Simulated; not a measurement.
Runs of the program on PbS (Galena). The structure is cubic, space group Fm-3m (No. 225). The conventional cell has a = 5.931 Å, b = 5.931 Å, c = 5.931 Å, α = 90.00°, β = 90.00°, γ = 90.00°. Pb (site symmetry m-3m) is surrounded by 6 S at 2.97 Å. Around S (site symmetry m-3m) lie 6 Pb at 2.97 Å.

```csv
task,level,cell,cutoff (eV),gap on the mesh (eV),pressure (GPa),relaxed volume (Å³/atom)
relaxation of cell and atoms,revPBE+D3(BJ),relaxed,-,-,0.0,25.90
band structure,PBEsol,as given,178,0.25,-0.9,-
relaxation of cell and atoms,RPBE+D3(BJ),relaxed,-,-,0.0,21.74
relaxation of cell and atoms,BLYP,relaxed,-,0.78,0.0,(b)
relaxation of cell and atoms,revPBE,relaxed,-,0.65,0.0,(a)
```

Alike in all rows: potentials or basis all-electron LAPW, scalar-relativistic; no spin polarisation; k mesh 8 × 8 × 8; smearing fermi-dirac 0.05 eV; basis error allowed 0.001 eV/atom.

Problem. Fill in the values left out.

Solution. (a) 27.84; (b) 28.90.

Caveats: spin-orbit coupling is left out, which as a rule narrows the gap of such compounds by several tenths of an eV (some runs); the volume moved by over 15 % (some runs); the volume moved by -17 % from the deposited cell, more than functionals usually miss (some runs); the volume moved by +11 % from the deposited cell, more than functionals usually miss (some runs).

A k mesh can miss the band edges, and the runs leave out spin-orbit coupling on Pb.

Runs at the PBE level aren't shown here.

Wall time of the runs with 2 atoms in the input: PBEsol band structure, 11 s; revPBE+D3(BJ) cell relaxation, 16 s; BLYP cell relaxation, 22 s; revPBE cell relaxation, 22 s; RPBE+D3(BJ) cell relaxation, 26 s. They ran on one thread of Arm Neoverse V1 or Intel Xeon Platinum 8259CL (Skylake/Cascade Lake). Each time covers all that its run computed. The hosts were shared, so the times are rough. The program was a development build.
